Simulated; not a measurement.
Input, command and steps of a relaxation.

```yaml
crystal:
  lattice:
    - [-2.6730483809, 2.6730483809, 2.2962195689]
    - [2.6730483809, -2.6730483809, 2.2962195689]
    - [2.6730483809, 2.6730483809, -2.2962195689]
  atoms:
    - { symbol: B, position: [0.25, 0.25, 0.0] }
    - { symbol: B, position: [0.75, 0.75, 0.0] }
    - { symbol: W, position: [0.6695273983, 0.1695273983, 0.8390547967] }
    - { symbol: W, position: [0.1695273983, 0.3304726017, 0.5] }
    - { symbol: W, position: [0.3304726017, 0.8304726017, 0.1609452033] }
    - { symbol: W, position: [0.8304726017, 0.6695273983, 0.5] }
basis:
  ecutwfc: 420
kpoints:
  mp_grid: { grid: [10, 10, 10] }
hamiltonian:
  xc: pbe
scf:
  occupations: { method: gaussian, width: 0.1 }
output:
  forces: true
  stress: true
  eigenvalues: true
relax:
  adjacent_minimum: "off"
  f_tol: 0.01
  max_steps: 30
  cell: { stress_tol: 0.1, fix: [volume] }
```

```bash
dft run input.yaml --threads 2 --pin off --max-ram 5120MiB --backend cpu --events-out ev --progress --plain --runs-dir out
```

All numbers below come from DFT PBE, scalar-relativistic, plane waves, PAW.

The volume is held at 0.88 times that of the relaxed cell.

Of 4 frames 3 are shown, positions in Å and forces in eV/Å; the SCF threshold varies from step to step. Steps run on the plane waves of an earlier cell, with a Pulay correction in the pressure. The basis is chosen afresh for the last frame, the zero of the energies, and at times for earlier ones too; energy and pressure step there, also at an unchanged geometry.

```xyz
6
Lattice="-2.6730 2.6730 2.2962 2.6730 -2.6730 2.2962 2.6730 2.6730 -2.2962" Properties=species:S:1:pos:R:3:forces:R:3 pbc="T T T" step=1 free_energy_over_end_meV_per_atom=0.03 pressure_GPa=54.68
B     0.0000    0.0000    1.1481    0.0000    0.0000    0.0000
B     0.0000    0.0000    3.4443    0.0000    0.0000    0.0000
W     0.9063    3.5794    0.0000   -0.0417   -0.0417    0.0000
W     1.7667    0.9063    0.0000    0.0417   -0.0417    0.0000
W     1.7667   -0.9063    2.2962    0.0417    0.0417    0.0000
W     0.9063    1.7667    2.2962   -0.0417    0.0417    0.0000
6
Lattice="-2.6727 2.6727 2.2969 2.6727 -2.6727 2.2969 2.6727 2.6727 -2.2969" Properties=species:S:1:pos:R:3:forces:R:3 pbc="T T T" step=2 free_energy_over_end_meV_per_atom=0.03 pressure_GPa=54.62
B     0.0000    0.0000    1.1484    0.0000    0.0000    0.0000
B     0.0000    0.0000    3.4453    0.0000    0.0000    0.0000
W     0.9041    3.5767    0.0000    0.0389    0.0389    0.0000
W     1.7686    0.9041    0.0000   -0.0389    0.0389    0.0000
W     1.7686   -0.9041    2.2969   -0.0389   -0.0389    0.0000
W     0.9041    1.7686    2.2969    0.0389   -0.0389    0.0000
6
Lattice="-2.6727 2.6727 2.2969 2.6727 -2.6727 2.2969 2.6727 2.6727 -2.2969" Properties=species:S:1:pos:R:3:forces:R:3 pbc="T T T" step=4 free_energy_over_end_meV_per_atom=0.00 pressure_GPa=54.65
B     0.0000    0.0000    1.1484    0.0000    0.0000    0.0000
B     0.0000    0.0000    3.4453    0.0000    0.0000    0.0000
W     0.9051    3.5778    0.0000    0.0000    0.0000    0.0000
W     1.7676    0.9051    0.0000    0.0000    0.0000    0.0000
W     1.7676   -0.9051    2.2969    0.0000    0.0000    0.0000
W     0.9051    1.7676    2.2969    0.0000    0.0000    0.0000
```

Time: 12 s on 2 threads of Intel(R) Xeon(R) 6975P-C (Granite Rapids), on a shared host, peak memory 0.56 GiB.

Spin–orbit coupling is left out, which can shift energies with elements as heavy as these.